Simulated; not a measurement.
# CdTe: a line through a two-coordinate scan

One line of a two-coordinate grid on CdTe (F-43m, No. 216; 2 atoms in the cell): amplitude of mode 6 (141 cm⁻¹) is varied, at equal normal strain along x, y and z = −0.83 %.

The COD entry's cell or inner coordinates are ideal or old and differ from later refinements, so a difference from it is no clean test against experiment.

Method: DFT PBEsol, scalar-relativistic, plane waves, PAW.

10 further runs of the same task are left out: 10 set aside as unsound or not needed.

**1. Starting point**

Symmetry: F-43m, No. 216, cubic system. Conventional cell: a = 6.490 Å, b = 6.490 Å, c = 6.490 Å, α = 90.00°, β = 90.00°, γ = 90.00°. Around Cd (site symmetry -43m) lie 4 Te at 2.81 Å. Te (site symmetry -43m) has 4 Cd at 2.81 Å as nearest neighbours.

Coordinates:

```cif
data_structure
_symmetry_space_group_name_H-M 'F-43m'
_symmetry_Int_Tables_number 216
_cell_length_a 6.4896
_cell_length_b 6.4896
_cell_length_c 6.4896
_cell_angle_alpha 90.000
_cell_angle_beta 90.000
_cell_angle_gamma 90.000
_cell_volume 273.31
loop_
_atom_site_label
_atom_site_type_symbol
_atom_site_symmetry_multiplicity
_atom_site_Wyckoff_symbol
_atom_site_fract_x
_atom_site_fract_y
_atom_site_fract_z
_atom_site_occupancy
Cd1 Cd 4 a 0.00000 0.00000 0.00000 1
Te1 Te 4 c 0.25000 0.25000 0.25000 1
```

It is the result of an earlier relaxation at this level (volume 34.16 Å³/atom; gap on the mesh: 0.65 eV).

**2. The scan**

The energy is mapped over a normal mode and a strain (zone-centre modes of the cell shown).

The axes are (1) amplitude of mode 6 (141 cm⁻¹), largest displacement in the unstrained cell: 11 values from −0.088 Å; (2) equal normal strain along x, y and z: 7 values from −2.50 %.

Nothing else is relaxed (the pattern is fixed in fractional coordinates). Energies count from the relaxed high-symmetry cell. Points are written as (first, second).

The modes come from a phonon run on the reference cell, made beforehand.

The patterns, per unit of each coordinate (Å):

| atom | x1 | y1 | z1 |
| --- | --- | --- | --- |
| Cd1 | 0.000 | 1.000 | 0.000 |
| Te2 | 0.000 | -0.881 | 0.000 |

**3. The run at (−0.088 Å, −0.83 %)**

The input, input.yaml:

```yaml
crystal:
  lattice:
    - [0.0, 3.2178757591, 3.2178757591]
    - [3.2178757591, 0.0, 3.2178757591]
    - [3.2178757591, 3.2178757591, 0.0]
  atoms:
    - { symbol: Cd, position: [-0.0135601258, 0.0135601258, -0.0135601258] }
    - { symbol: Te, position: [0.7619463008, 0.7380536992, 0.7619463008] }
basis:
  ecutwfc: 420
kpoints:
  mp_grid: { grid: [8, 8, 8] }
hamiltonian:
  xc: pbesol
  pseudopotentials: { kind: paw, paw: { folder: soft_1 } }
scf:
  occupations: { method: gaussian, width: 0.05 }
output:
  forces: true
  stress: true
  eigenvalues: true
```

The run is started by

```console
> dft run input.yaml --threads 1 --pin off --max-ram 2048MiB --backend cpu --events-out ev --progress --plain --runs-dir out
```

Output, shortened:

```text
Warning: <dir> the record states the generating functional pbe (its physics header spells it `PBE`), which answers neither for hamiltonian.xc's functional nor for the pbesol family's — results may be inconsistent (PPs are generated against a specific XC)
[...]
Warning: RAYON_NUM_THREADS=1 ignored (pool sized by the plan → 1); use --threads N
[...]
Pseudopotentials: kind: paw
Pseudopotential: Cd, paw, valence charge 20, recommended cutoff 420 eV (normal), <dir>
Pseudopotential: Te, paw, valence charge 16, recommended cutoff 420 eV (normal), <dir>
Functional definition: PBEsol
[...]
Crystal: 2 atoms, lattice volume = 66.640 Å³
Basis set: ecut = 420 eV, 1291 PW (Γ), exchange–correlation on 64×64×64 points (8 copies of the dense FFT grid, shifted against one another)
Bands: 22, of which v1, the nominal top of the filled ones, is band 18 counted from 1 (17 counted from 0)
Symmetry: 4 space group operations
Space group: Imm2 (ITA 44), of the structure as read, at distance tolerance 4.1e-5 Å
k-points: 95 of 512 (time reversal used)
[...]
SCF iter   1: F=—  HF=-15086.463552 eV  |F-HF|=—  |Δ(HF+E_count)|=         —  Δρ=1.99e-2  dr2=1.86e-1  ethr=3.10e-3  ⟨swp⟩=7.3  Hψ=10627  notcnv=0
[...]
SCF iter   7: F=-15086.428272 eV  HF=-15086.428272 eV  |F-HF|=3.64e-11  |Δ(HF+E_count)|=   9.21e-8  Δρ=4.26e-6  dr2=1.37e-8  ethr=2.78e-10  ⟨swp⟩=7.0  Hψ=10130  notcnv=0
[...]
SCF converged after 7 iterations
Free energy (F): -15086.428272 eV
[...]
E sigma→0 (E₀):  -15086.428272 eV
Fermi energy:    8.030166 eV
[...]
--- Forces (eV/Å), atoms counted from 1 ---
  atom   1  Cd    -0.00000000     0.77554830     0.00000000
  atom   2  Te     0.00000000    -0.77556646     0.00000000
[...]
--- Stress (GPa, compression-positive) ---
        1.706313      -0.000000       2.632068
        0.000000       1.199020       0.000000
        2.632068       0.000000       1.706313
  P = ⅓ Tr σ = 1.5372 GPa (15.372 kbar)
--- Band table (eV; the first three rows and the last of 95) ---
  k-point 0: bands = ["-94.4645", "-55.5592", "-55.5517", "-55.5457", "-28.4346", "-28.4329", "-28.4075", "-28.3965", "-28.3911", "-3.7612", "-0.8218", "-0.7355", "-0.6665", "-0.4658", "-0.4513", "7.4461", "7.6272", "7.7067", "8.3537", "12.1040", "12.1562", "12.3262"]
[...]
```

Wall time 3.9 s (1 thread of AMD EPYC 9R45 (Zen 5), shared host); peak memory 0.48 GiB.

On the map this point reads 70 meV.

**4. Point (−0.070 Å, −0.83 %)**

Edit input.yaml of step 3 so:

```diff
@@ -6,4 +6,4 @@
   atoms:
-    - { symbol: Cd, position: [-0.0135601258, 0.0135601258, -0.0135601258] }
-    - { symbol: Te, position: [0.7619463008, 0.7380536992, 0.7619463008] }
+    - { symbol: Cd, position: [-0.0108481006, 0.0108481006, -0.0108481006] }
+    - { symbol: Te, position: [0.7595570406, 0.7404429594, 0.7595570406] }
 basis:
```

The run is started by

```console
> dft run input.yaml --threads 1 --pin off --max-ram 2048MiB --backend cpu --events-out ev --progress --plain --runs-dir out
```

Output, shortened:

```text
Warning: <dir> the record states the generating functional pbe (its physics header spells it `PBE`), which answers neither for hamiltonian.xc's functional nor for the pbesol family's — results may be inconsistent (PPs are generated against a specific XC)
[...]
Warning: RAYON_NUM_THREADS=1 ignored (pool sized by the plan → 1); use --threads N
[...]
Pseudopotentials: kind: paw
Pseudopotential: Cd, paw, valence charge 20, recommended cutoff 420 eV (normal), <dir>
Pseudopotential: Te, paw, valence charge 16, recommended cutoff 420 eV (normal), <dir>
Functional definition: PBEsol
[...]
Crystal: 2 atoms, lattice volume = 66.640 Å³
Basis set: ecut = 420 eV, 1291 PW (Γ), exchange–correlation on 64×64×64 points (8 copies of the dense FFT grid, shifted against one another)
Bands: 22, of which v1, the nominal top of the filled ones, is band 18 counted from 1 (17 counted from 0)
Symmetry: 4 space group operations
Space group: Imm2 (ITA 44), of the structure as read, at distance tolerance 4.1e-5 Å
k-points: 95 of 512 (time reversal used)
[...]
SCF iter   1: F=—  HF=-15086.486928 eV  |F-HF|=—  |Δ(HF+E_count)|=         —  Δρ=1.99e-2  dr2=1.87e-1  ethr=3.10e-3  ⟨swp⟩=7.2  Hψ=10616  notcnv=0
[...]
SCF iter   7: F=-15086.451237 eV  HF=-15086.451237 eV  |F-HF|=1.28e-9  |Δ(HF+E_count)|=   1.10e-7  Δρ=3.93e-6  dr2=1.14e-8  ethr=2.78e-10  ⟨swp⟩=7.0  Hψ=10143  notcnv=0
[...]
SCF converged after 7 iterations
Free energy (F): -15086.451237 eV
[...]
E sigma→0 (E₀):  -15086.451237 eV
Fermi energy:    8.019505 eV
[...]
--- Forces (eV/Å), atoms counted from 1 ---
  atom   1  Cd    -0.00000000     0.62305904    -0.00000000
  atom   2  Te     0.00000000    -0.62307554    -0.00000000
[...]
--- Stress (GPa, compression-positive) ---
        1.487701       0.000000       2.097205
        0.000000       1.162881       0.000000
        2.097205       0.000000       1.487701
  P = ⅓ Tr σ = 1.3794 GPa (13.794 kbar)
--- Band table (eV; the first three rows and the last of 95) ---
  k-point 0: bands = ["-94.4530", "-55.5461", "-55.5404", "-55.5356", "-28.4313", "-28.4290", "-28.4076", "-28.4008", "-28.3952", "-3.7490", "-0.7947", "-0.7270", "-0.6701", "-0.4531", "-0.4438", "7.4847", "7.6219", "7.6934", "8.3456", "12.1075", "12.1589", "12.2860"]
[...]
```

It took 3.9 s on 1 thread of AMD EPYC 9R45 (Zen 5), shared host; peak memory 0.48 GiB.

Energy on the map's scale: 47 meV.

**5. A run with other settings**

Edit input.yaml of step 4 so:

```diff
@@ -13,3 +13,3 @@
 hamiltonian:
-  xc: pbesol
+  xc: gga
   pseudopotentials: { kind: paw, paw: { folder: soft_1 } }
@@ -17,5 +17,6 @@
   occupations: { method: gaussian, width: 0.05 }
+  max_iter: 50
 output:
   forces: true
+  eigenvalues: true
   stress: true
-  eigenvalues: true
```

The run is started by

```console
> dft run input.yaml --threads 1 --pin off --max-ram 2048MiB --backend cpu --events-out ev --progress --plain --runs-dir out
```

Output:

```text
Error: YAML parse error: error: line 14 column 7: hamiltonian.xc: unknown variant `gga`, expected one of `lda`, `lda-pw`, `pw92`, `pbe`, `pbesol`, `rpbe`, `revpbe`, `blyp`, `pbe0`, `revpbe0`, `b3lyp`, `b3lyp5`, `hse06`, `wpbeh`, `hiss`, `lc_wpbe`, `cam_b3lyp`, `hf`, `r2scan`, `r2scanh`, `r2scan0`, `r2scan50`
  --> <input>:14:7
   |
12 |   mp_grid: { grid: [8, 8, 8] }
13 | hamiltonian:
14 |   xc: gga
   |       ^ hamiltonian.xc: unknown variant `gga`, expected one of `lda`, `lda-pw`, `pw92`, `pbe`, `pbesol`, `rpbe`, `revpbe`, `blyp`, `pbe0`, `revpbe0`, `b3lyp`, `b3lyp5`, `hse06`, `wpbeh`, `hiss`, `lc_wpbe`, `cam_b3lyp`, `hf`, `r2scan`, `r2scanh`, `r2scan0`, `r2scan50`
15 |   pseudopotentials: { kind: paw, paw: { folder: soft_1 } }
16 | scf:
   |
```

Run time: 0.02 s. Hardware: 1 thread of AMD EPYC 9R45 (Zen 5), shared host; peak memory 0.029 GiB.

**6. Why it ended so**

Nothing was computed: the input was turned down at the start. It says: «line 14 column 7: hamiltonian.xc: unknown variant `gga`, expected one of `lda`, `lda-pw`, `pw92`, `pbe`, `pbesol`, `rpbe`, `revpbe`, `blyp`, ...»

In the input, hamiltonian.xc is gga. No functional of that name is defined in this program.

Remedy: set hamiltonian.xc to pbesol. Any name on the list would pass the check; a listed functional of a like name need not be the same functional.

**7. Point (−0.053 Å, −0.83 %)**

Edit input.yaml of step 4 so:

```diff
@@ -6,4 +6,4 @@
   atoms:
-    - { symbol: Cd, position: [-0.0108481006, 0.0108481006, -0.0108481006] }
-    - { symbol: Te, position: [0.7595570406, 0.7404429594, 0.7595570406] }
+    - { symbol: Cd, position: [-0.0081360755, 0.0081360755, -0.0081360755] }
+    - { symbol: Te, position: [0.7571677805, 0.7428322195, 0.7571677805] }
 basis:
```

The run is started by

```console
> dft run input.yaml --threads 1 --pin off --max-ram 2048MiB --backend cpu --events-out ev --progress --plain --runs-dir out
```

Output, shortened:

```text
Warning: <dir> the record states the generating functional pbe (its physics header spells it `PBE`), which answers neither for hamiltonian.xc's functional nor for the pbesol family's — results may be inconsistent (PPs are generated against a specific XC)
[...]
Warning: RAYON_NUM_THREADS=1 ignored (pool sized by the plan → 1); use --threads N
[...]
Pseudopotentials: kind: paw
Pseudopotential: Cd, paw, valence charge 20, recommended cutoff 420 eV (normal), <dir>
Pseudopotential: Te, paw, valence charge 16, recommended cutoff 420 eV (normal), <dir>
Functional definition: PBEsol
[...]
Crystal: 2 atoms, lattice volume = 66.640 Å³
Basis set: ecut = 420 eV, 1291 PW (Γ), exchange–correlation on 64×64×64 points (8 copies of the dense FFT grid, shifted against one another)
Bands: 22, of which v1, the nominal top of the filled ones, is band 18 counted from 1 (17 counted from 0)
Symmetry: 4 space group operations
Space group: Imm2 (ITA 44), of the structure as read, at distance tolerance 4.1e-5 Å
k-points: 95 of 512 (time reversal used)
[...]
SCF iter   1: F=—  HF=-15086.505215 eV  |F-HF|=—  |Δ(HF+E_count)|=         —  Δρ=1.99e-2  dr2=1.87e-1  ethr=3.10e-3  ⟨swp⟩=7.3  Hψ=10614  notcnv=0
[...]
SCF iter   7: F=-15086.469165 eV  HF=-15086.469165 eV  |F-HF|=2.57e-9  |Δ(HF+E_count)|=   1.15e-7  Δρ=3.63e-6  dr2=9.46e-9  ethr=2.78e-10  ⟨swp⟩=7.1  Hψ=10127  notcnv=0
[...]
SCF converged after 7 iterations
Free energy (F): -15086.469165 eV
[...]
E sigma→0 (E₀):  -15086.469165 eV
Fermi energy:    8.008353 eV
[...]
--- Forces (eV/Å), atoms counted from 1 ---
  atom   1  Cd    -0.00000000     0.46882777     0.00000000
  atom   2  Te     0.00000000    -0.46884058     0.00000000
[...]
--- Stress (GPa, compression-positive) ---
        1.317152      -0.000000       1.567948
        0.000000       1.134374       0.000000
        1.567948       0.000000       1.317152
  P = ⅓ Tr σ = 1.2562 GPa (12.562 kbar)
--- Band table (eV; the first three rows and the last of 95) ---
  k-point 0: bands = ["-94.4440", "-55.5356", "-55.5315", "-55.5279", "-28.4279", "-28.4253", "-28.4077", "-28.4051", "-28.3993", "-3.7395", "-0.7701", "-0.7202", "-0.6764", "-0.4431", "-0.4379", "7.5207", "7.6176", "7.6773", "8.3394", "12.1152", "12.1610", "12.2495"]
[...]
```

Wall time 3.9 s (1 thread of AMD EPYC 9R45 (Zen 5), shared host); peak memory 0.48 GiB.

That is 29 meV from the zero.

**8. Grid point (−0.035 Å, −0.83 %)**

Edit input.yaml of step 7 so:

```diff
@@ -6,4 +6,4 @@
   atoms:
-    - { symbol: Cd, position: [-0.0081360755, 0.0081360755, -0.0081360755] }
-    - { symbol: Te, position: [0.7571677805, 0.7428322195, 0.7571677805] }
+    - { symbol: Cd, position: [-0.0054240503, 0.0054240503, -0.0054240503] }
+    - { symbol: Te, position: [0.7547785203, 0.7452214797, 0.7547785203] }
 basis:
```

The run is started by

```console
> dft run input.yaml --threads 1 --pin off --max-ram 2048MiB --backend cpu --events-out ev --progress --plain --runs-dir out
```

Output, shortened:

```text
Warning: <dir> the record states the generating functional pbe (its physics header spells it `PBE`), which answers neither for hamiltonian.xc's functional nor for the pbesol family's — results may be inconsistent (PPs are generated against a specific XC)
[...]
Warning: RAYON_NUM_THREADS=1 ignored (pool sized by the plan → 1); use --threads N
[...]
Pseudopotentials: kind: paw
Pseudopotential: Cd, paw, valence charge 20, recommended cutoff 420 eV (normal), <dir>
Pseudopotential: Te, paw, valence charge 16, recommended cutoff 420 eV (normal), <dir>
Functional definition: PBEsol
[...]
Crystal: 2 atoms, lattice volume = 66.640 Å³
Basis set: ecut = 420 eV, 1291 PW (Γ), exchange–correlation on 64×64×64 points (8 copies of the dense FFT grid, shifted against one another)
Bands: 22, of which v1, the nominal top of the filled ones, is band 18 counted from 1 (17 counted from 0)
Symmetry: 4 space group operations
Space group: Imm2 (ITA 44), of the structure as read, at distance tolerance 4.1e-5 Å
k-points: 95 of 512 (time reversal used)
[...]
SCF iter   1: F=—  HF=-15086.518348 eV  |F-HF|=—  |Δ(HF+E_count)|=         —  Δρ=1.99e-2  dr2=1.88e-1  ethr=3.10e-3  ⟨swp⟩=7.3  Hψ=10605  notcnv=0
[...]
SCF iter   7: F=-15086.482007 eV  HF=-15086.482007 eV  |F-HF|=3.61e-9  |Δ(HF+E_count)|=   1.21e-7  Δρ=3.42e-6  dr2=7.93e-9  ethr=2.78e-10  ⟨swp⟩=7.1  Hψ=10160  notcnv=0
[...]
SCF converged after 7 iterations
Free energy (F): -15086.482007 eV
[...]
E sigma→0 (E₀):  -15086.482007 eV
Fermi energy:    7.996679 eV
[...]
--- Forces (eV/Å), atoms counted from 1 ---
  atom   1  Cd    -0.00000000     0.31328321     0.00000000
  atom   2  Te     0.00000000    -0.31329216     0.00000000
[...]
--- Stress (GPa, compression-positive) ---
        1.195055       0.000000       1.042928
        0.000000       1.113800       0.000000
        1.042928       0.000000       1.195055
  P = ⅓ Tr σ = 1.1680 GPa (11.680 kbar)
--- Band table (eV; the first three rows and the last of 95) ---
  k-point 0: bands = ["-94.4376", "-55.5277", "-55.5251", "-55.5227", "-28.4244", "-28.4217", "-28.4092", "-28.4078", "-28.4031", "-3.7328", "-0.7479", "-0.7153", "-0.6854", "-0.4360", "-0.4336", "7.5539", "7.6144", "7.6583", "8.3351", "12.1272", "12.1626", "12.2170"]
[...]
```

Run time: 3.9 s. Hardware: 1 thread of AMD EPYC 9R45 (Zen 5), shared host; peak memory 0.47 GiB.

Energy on the map's scale: 16 meV.

**9. The run at (−0.018 Å, −0.83 %)**

Edit input.yaml of step 8 so:

```diff
@@ -6,4 +6,4 @@
   atoms:
-    - { symbol: Cd, position: [-0.0054240503, 0.0054240503, -0.0054240503] }
-    - { symbol: Te, position: [0.7547785203, 0.7452214797, 0.7547785203] }
+    - { symbol: Cd, position: [-0.0027120252, 0.0027120252, -0.0027120252] }
+    - { symbol: Te, position: [0.7523892602, 0.7476107398, 0.7523892602] }
 basis:
```

The run is started by

```console
> dft run input.yaml --threads 1 --pin off --max-ram 2048MiB --backend cpu --events-out ev --progress --plain --runs-dir out
```

Output, shortened:

```text
Warning: <dir> the record states the generating functional pbe (its physics header spells it `PBE`), which answers neither for hamiltonian.xc's functional nor for the pbesol family's — results may be inconsistent (PPs are generated against a specific XC)
[...]
Warning: RAYON_NUM_THREADS=1 ignored (pool sized by the plan → 1); use --threads N
[...]
Pseudopotentials: kind: paw
Pseudopotential: Cd, paw, valence charge 20, recommended cutoff 420 eV (normal), <dir>
Pseudopotential: Te, paw, valence charge 16, recommended cutoff 420 eV (normal), <dir>
Functional definition: PBEsol
[...]
Crystal: 2 atoms, lattice volume = 66.640 Å³
Basis set: ecut = 420 eV, 1291 PW (Γ), exchange–correlation on 64×64×64 points (8 copies of the dense FFT grid, shifted against one another)
Bands: 22, of which v1, the nominal top of the filled ones, is band 18 counted from 1 (17 counted from 0)
Symmetry: 4 space group operations
Space group: Imm2 (ITA 44), of the structure as read, at distance tolerance 4.1e-5 Å
k-points: 95 of 512 (time reversal used)
[...]
SCF iter   1: F=—  HF=-15086.526237 eV  |F-HF|=—  |Δ(HF+E_count)|=         —  Δρ=1.99e-2  dr2=1.88e-1  ethr=3.10e-3  ⟨swp⟩=7.3  Hψ=10618  notcnv=0
[...]
SCF iter   7: F=-15086.489727 eV  HF=-15086.489727 eV  |F-HF|=4.09e-9  |Δ(HF+E_count)|=   1.60e-7  Δρ=3.29e-6  dr2=6.51e-9  ethr=2.78e-10  ⟨swp⟩=7.1  Hψ=10187  notcnv=0
[...]
SCF converged after 7 iterations
Free energy (F): -15086.489727 eV
[...]
E sigma→0 (E₀):  -15086.489727 eV
Fermi energy:    7.984464 eV
[...]
--- Forces (eV/Å), atoms counted from 1 ---
  atom   1  Cd    -0.00000000     0.15686058     0.00000000
  atom   2  Te     0.00000000    -0.15686565    -0.00000000
[...]
--- Stress (GPa, compression-positive) ---
        1.121679       0.000000       0.520749
       -0.000000       1.101363       0.000000
        0.520749       0.000000       1.121679
  P = ⅓ Tr σ = 1.1149 GPa (11.149 kbar)
--- Band table (eV; the first three rows and the last of 95) ---
  k-point 0: bands = ["-94.4337", "-55.5225", "-55.5212", "-55.5200", "-28.4208", "-28.4186", "-28.4132", "-28.4079", "-28.4063", "-3.7287", "-0.7283", "-0.7123", "-0.6970", "-0.4317", "-0.4311", "7.5842", "7.6124", "7.6365", "8.3325", "12.1434", "12.1635", "12.1884"]
[...]
```

Wall time 4.1 s (1 thread of AMD EPYC 9R45 (Zen 5), shared host); peak memory 0.48 GiB.

Energy on the map's scale: 8 meV.

**10. The line in numbers**

```
amplitude of mode 6 (141 cm⁻¹), largest displacement in the unstrained cell (Å)  step  energy (meV)  slope (meV per Å)  pressure (GPa)  band gap on the k-mesh (eV)  largest force on an atom (eV/Å)
                                                                         −0.088     3            70              −1447            1.54                        0.647                             0.78
                                                                         −0.070     4            47              −1162            1.38                        0.652                             0.62
                                                                         −0.053     7            29               −875            1.26                        0.662                             0.47
                                                                         −0.035     8            16               −584            1.17                        0.677                             0.31
                                                                         −0.018     9             8               −293            1.11                        0.696                             0.16
                                                                          0.000     –             6                  0            1.10                        0.720                             0.00
                                                                          0.018     –             8                293            1.11                        0.696                             0.16
                                                                          0.035     –            16                584            1.17                        0.677                             0.31
                                                                          0.053     –            29                875            1.26                        0.662                             0.47
                                                                          0.070     –            47               1162            1.38                        0.652                             0.62
                                                                          0.088     –            70               1447            1.54                        0.647                             0.78
```

Energies count from the relaxed high-symmetry cell. Rows without a step come from runs not printed here or follow by symmetry. Slopes come from the forces (and the stress, where the cell changes), not from differences of energies.

| run | outcome |
| --- | --- |
| step 5, run with xc gga (against step 4) | refused |

What this shows: Along the line the energy is lowest at 0.000 Å, 6 meV from the zero. Energies and slopes round the minimum, fitted together, put the minimum at 0.0000 Å, with a curvature of about 17000 meV per Å². The highest point computed, at −0.088 Å, lies 64 meV above the lowest. This is one cut through a surface in two coordinates; the map's lowest point lies off it. With the other coordinates free, the energies away from the reference would be the same or lower. These runs have no spin-orbit coupling; with Te it would split and shift bands.

These are semilocal Kohn-Sham gaps, which aren't the measured quantity. Such gaps usually fall short of the measured ones; spin-orbit coupling, left out here, narrows gaps with Te, so the two errors partly cancel.
